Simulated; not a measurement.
Molecular dynamics on a 1×1×1 supercell (8 atoms) of AuBr (I4_1/amd), relaxed with r2SCAN+rVV10. Forces come from PBE: a Nosé-Hoover thermostat at fixed volume, 800 K, steps of 2 fs. Spin polarisation is off, nuclei are classical, and the run is far too short for thermal averages.

```yaml
crystal:
  lattice:
    - [-3.4729618862, 3.4729618862, 4.5736245564]
    - [3.4729618862, -3.4729618862, 4.5736245564]
    - [3.4729618862, 3.4729618862, -4.5736245564]
  atoms:
    - { symbol: Au, position: [0.875, 0.125, 0.75] }
    - { symbol: Au, position: [0.875, 0.625, 0.75] }
    - { symbol: Au, position: [0.375, 0.125, 0.25] }
    - { symbol: Au, position: [0.875, 0.125, 0.25] }
    - { symbol: Br, position: [0.3097393112, 0.3097393112, 0.0] }
    - { symbol: Br, position: [0.0597393112, 0.5597393112, 0.5] }
    - { symbol: Br, position: [0.4402606888, 0.9402606888, 0.5] }
    - { symbol: Br, position: [0.6902606888, 0.6902606888, 0.0] }
kpoints:
  mp_grid: { grid: [4, 4, 4] }
hamiltonian:
  xc: pbe
scf:
  occupations: { method: fermi_dirac, width: 0.069 }
md:
  ensemble: nvt_nose_hoover
  temperature: 800
  timestep: 2.0
  n_steps: 30
  initial_velocities: maxwell_boltzmann
  seed: 2625
```

Run as `dft run input.yaml --threads 4 --pin off --max-ram 4608MiB --backend cpu --events-out ev --progress --plain --runs-dir out`. Wall time 5.5 min on 4 threads of Arm Neoverse N1 (shared host), load about 0.9 per core; peak host memory 1 GiB.

```csv
step,t (fs),T (K),free energy F from step 0 (meV/atom),kinetic energy (meV/atom),largest force (eV/Å)
0,0,800,0.0,90.5,0.15
1,2,799,0.1,90.3,0.22
2,4,795,0.6,89.9,0.32
3,6,788,1.4,89.1,0.43
4,8,779,2.4,88.1,0.55
5,10,767,3.8,86.7,0.66
6,12,753,5.4,85.1,0.78
7,14,737,7.2,83.4,0.89
8,16,720,9.1,81.4,1.00
9,18,702,11.2,79.4,1.10
10,20,684,13.2,77.3,1.20
11,22,666,15.3,75.3,1.29
12,24,649,17.3,73.3,1.36
13,26,632,19.2,71.5,1.42
14,28,618,20.9,69.9,1.47
15,30,606,22.4,68.5,1.50
16,32,595,23.7,67.3,1.51
17,34,588,24.6,66.4,1.51
18,36,582,25.4,65.8,1.49
19,38,579,25.8,65.5,1.46
20,40,579,26.0,65.4,1.41
21,42,580,26.0,65.6,1.35
22,44,583,25.8,66.0,1.28
23,46,588,25.5,66.5,1.20
24,48,594,25.1,67.2,1.11
25,50,600,24.5,67.9,1.04
26,52,607,24.0,68.7,0.97
27,54,614,23.5,69.5,0.95
28,56,621,23.1,70.2,0.94
29,58,627,22.7,70.9,0.92
30,60,632,22.4,71.5,0.91
```

The temperature starts at 800 K, is lowest at step 20 (579 K, 40 fs) and ends at 632 K. The thermostat hasn't had time to restore it. By the last step the atoms have moved 0.17 Å in the root mean square, the drift of the whole cell taken out, 0.32 Å at most.

Positions (Å) and forces (eV/Å) at step 30:
```
Au  -0.146   5.161   1.154     0.189  -0.444  -0.415
Au   1.799   3.419   3.486    -0.056   0.002   0.087
Au  -0.028   1.591   1.080     0.139   0.211  -0.171
Au  -1.681   3.782   3.422    -0.156  -0.276  -0.165
Br  -0.083  -0.092   2.881     0.235   0.418  -0.150
Br   3.424  -0.030   0.576     0.565   0.055  -0.019
Br   3.671  -0.045   3.969    -0.508   0.037   0.749
Br   0.072   0.016   6.309    -0.408  -0.004   0.084
```
